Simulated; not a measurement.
Electric field gradients in SiH₈N₂F₆

The cell is an entry of the Crystallography Open Database (COD), its atoms then relaxed with PBE in this cell.

```xyz
34
Lattice="5.8955 0.0000 0.0000 -2.9477 5.1057 0.0000 0.0000 0.0000 9.5990" Properties=species:S:1:pos:R:3 pbc="T T T"
Si    0.0000    3.4038    2.3383
Si    2.9477    1.7019    7.1378
H     2.9477    0.7302    3.8723
H     0.8415    2.9179    8.6718
H     3.7892    2.1877    3.8723
H     0.0000    4.3754    8.6718
H     2.1063    2.1877    3.8723
H    -0.8415    2.9179    8.6718
H     2.1047    4.6189    5.3189
H     2.9477    4.1322    0.5194
H    -2.1047    4.6189    5.3189
H     0.8430    0.4867    0.5194
H     0.0000    0.9734    5.3189
H     5.0525    0.4867    0.5194
H     2.9477    1.7019    2.5075
H     0.0000    3.4038    7.3070
H     0.0000    0.0000    6.6828
H     0.0000    0.0000    1.8833
N     2.9477    1.7019    3.5349
N     0.0000    3.4038    8.3344
N     0.0000    0.0000    5.6544
N     0.0000    0.0000    0.8549
F    -1.2160    2.7017    1.3521
F     2.9477    0.2978    6.1516
F     1.2160    2.7017    1.3521
F     4.1637    2.4039    6.1516
F     0.0000    4.8078    1.3521
F     1.7318    2.4039    6.1516
F     0.0000    1.9968    3.3384
F     4.1662    0.9984    8.1379
F     1.2185    4.1073    3.3384
F     2.9477    3.1089    8.1379
F    -1.2185    4.1073    3.3384
F     1.7293    0.9984    8.1379
```

Atom numbers follow the list; atoms alike are taken as one site, whose name carries the number of the first.

Level of theory: DFT, PBE, plane waves and PAW, scalar-relativistic, 420 eV cutoff, Γ-centred 4×4×3 k-points, Fermi–Dirac smearing 0.02 eV.

Conventions: |V_zz| ≥ |V_yy| ≥ |V_xx|, η = (V_xx − V_yy)/V_zz, C_Q = eQV_zz/h. Directions are in the Cartesian axes of the cell vectors above, for the atom listed; none is given where the gradient is under 0.02 or η is above 0.95.

```json
{"site": "Si", "first atom": "1", "first shell": "6 F at 1.72–1.73 Å", "V_zz (10²¹ V/m²)": "-0.012", "η": "0.00", "direction of V_zz (x, y, z)": "–"}
{"site": "H3", "first atom": "3", "first shell": "1 N at 1.03 Å; also 2 F at 2.18 Å", "V_zz (10²¹ V/m²)": "3.08", "η": "0.01", "direction of V_zz (x, y, z)": "0.00 0.94 -0.33"}
{"site": "H9", "first atom": "9", "first shell": "1 N at 1.03 Å; also 1 F at 2.23 Å", "V_zz (10²¹ V/m²)": "3.08", "η": "0.01", "direction of V_zz (x, y, z)": "0.82 0.47 0.33"}
{"site": "H15", "first atom": "15", "first shell": "1 N at 1.03 Å; also 3 F at 2.31 Å", "V_zz (10²¹ V/m²)": "3.15", "η": "0.00", "direction of V_zz (x, y, z)": "0.00 0.00 1.00"}
{"site": "H17", "first atom": "17", "first shell": "1 N at 1.03 Å", "V_zz (10²¹ V/m²)": "3.15", "η": "0.00", "direction of V_zz (x, y, z)": "0.00 0.00 1.00"}
{"site": "N19", "first atom": "19", "first shell": "4 H at 1.03 Å", "V_zz (10²¹ V/m²)": "0.092", "η": "0.00", "direction of V_zz (x, y, z)": "0.00 0.00 1.00"}
{"site": "N21", "first atom": "21", "first shell": "4 H at 1.03 Å", "V_zz (10²¹ V/m²)": "0.14", "η": "0.00", "direction of V_zz (x, y, z)": "0.00 0.00 1.00"}
{"site": "F23", "first atom": "23", "first shell": "1 Si at 1.72 Å", "V_zz (10²¹ V/m²)": "11.84", "η": "0.01", "direction of V_zz (x, y, z)": "0.70 0.41 0.58"}
{"site": "F29", "first atom": "29", "first shell": "1 Si at 1.73 Å", "V_zz (10²¹ V/m²)": "11.86", "η": "0.09", "direction of V_zz (x, y, z)": "0.00 0.81 -0.59"}
```

An axis of threefold or higher order runs through Si, H15, H17, N19 and N21, so V_zz lies along it and η is zero. At H3 and H9 V_zz points along its bond to N (within 1°) in each case. At F23 and F29 V_zz points along its bond to Si (within 1°) in each case.

The lattice is static: at room temperature ammonium may turn and average the couplings of its hydrogen.

Timing: the run behind this (34 atoms in its input) needed 86 s on one thread of Intel Xeon Platinum 8488C (Sapphire Rapids). Command: `dft run input.yaml --threads 1 --pin off --max-ram 3072MiB --backend cpu --events-out ev --progress --plain --runs-dir out`. The host was shared, so the time is rough. The program was a development build.
